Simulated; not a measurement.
CoPd:

```
Pd Co
1.0
     1.34593    0.77707    4.29392
    -1.34593    0.77707    4.29392
     0.00000   -1.55415    4.29392
Pd Co
1 1
Direct
  0.50000 0.50000 0.50000
  0.00000 0.00000 0.00000
```

The cell comes from a database or a generator and needn't be the stable form of this composition.

Base run:

- Program: an electronic-structure code
- Functional: PBE
- Potentials or basis: built-in PAW
- Cutoff: 420 eV (not typed: the program's choice for these potentials)
- k mesh: 10 × 10 × 10
- Occupations: fermi-dirac, width 0.05 eV
- Spin: collinear spin, ferromagnetic start
- Starting moments: [0.0, 1.5] μB
- Fixed moment: 1.5 μB

Its results: pressure -2.7 GPa; site moments Pd -0.02; Co +1.64 μB.

Problem. The run is repeated on the same cell with these changes: fixed moment from 1.5 μB to 0.5 μB; moments at the start from [0.0, 1.5] to [0.0, 0.5]. What comes out?

Solution. Pressure -5.6 GPa; site moments Pd -0.01; Co +0.56 μB.

Caveats: the total moment is fixed, so each spin has its own Fermi level; the thresholds are loose for stress.

Run times: of two timed runs behind this (PBE single point; inputs of 2 atoms), the shorter took 8 s of wall time and the longer 15 s, on 2 threads of Intel Xeon Platinum 8259CL (Skylake/Cascade Lake). The hosts were shared, so the times are rough. The program was a development build.
